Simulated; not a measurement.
The system is BaF2 (Frankdicksonite).

```
Ba F
1.0
     0.00000    3.10005    3.10005
     3.10005    0.00000    3.10005
     3.10005    3.10005    0.00000
Ba F
1 2
Direct
  0.00000 0.00000 0.00000
  0.75000 0.75000 0.75000
  0.25000 0.25000 0.25000
```

- Program: an electronic-structure code
- Task: relaxation of cell and atoms
- Functional: revPBE
- Dispersion: D4
- Potentials or basis: built-in PAW
- Cutoff: 420 eV (not typed: the program's choice for these potentials)
- k mesh: 8 × 8 × 8
- Occupations: fermi-dirac, width 0.05 eV
- Spin: no spin polarisation

At the start: volume 19.86 Å³/atom.

Task: Where does the relaxation end?

Result: It ends after 6 steps and the volume is 20.53 Å³/atom (+3.4 %); space group Fm-3m (No. 225, to 0.05 Å).

The path:
| step | energy change (eV) | largest force (eV/Å) | volume (Å³) |
| --- | --- | --- | --- |
| 1 | 0.0000 | 0.0000 | 59.58 |
| 2 | -0.0060 | 0.0000 | 61.47 |
| 3 | -0.0062 | 0.0000 | 61.40 |
| 4 | -0.0110 | 0.0000 | 61.40 |
| 5 | -0.0107 | 0.0000 | 61.58 |
| 6 | -0.0113 | 0.0000 | 61.58 |

Final structure:
```
Ba F
1.0
     0.00000    3.13433    3.13433
     3.13433    0.00000    3.13433
     3.13433    3.13433    0.00000
Ba F
1 2
Cartesian
  0.0000 0.0000 0.0000
  4.7015 4.7015 4.7015
  1.5672 1.5672 1.5672
```

Caveat: the plane-wave basis is chosen anew once the cell has moved, so the energies of steps on either side of that aren't comparable; the pressure holds a Pulay correction of +0.3 GPa for the finite cutoff; the PAW data sets come from PBE, with cores solved anew for the run's functional, which leaves a small shift of forces and pressure.

Timing: the revPBE+D4 cell relaxation behind this (3 atoms in its input) took 6.8 s of wall time on 2 threads of Arm Neoverse V1, with a peak memory of 0.34 GiB. Command: `dft run input.yaml --threads 2 --pin off --max-ram 5632MiB --backend cpu --events-out ev --progress --plain --runs-dir out`. The host was shared with other jobs. The program was a development build.
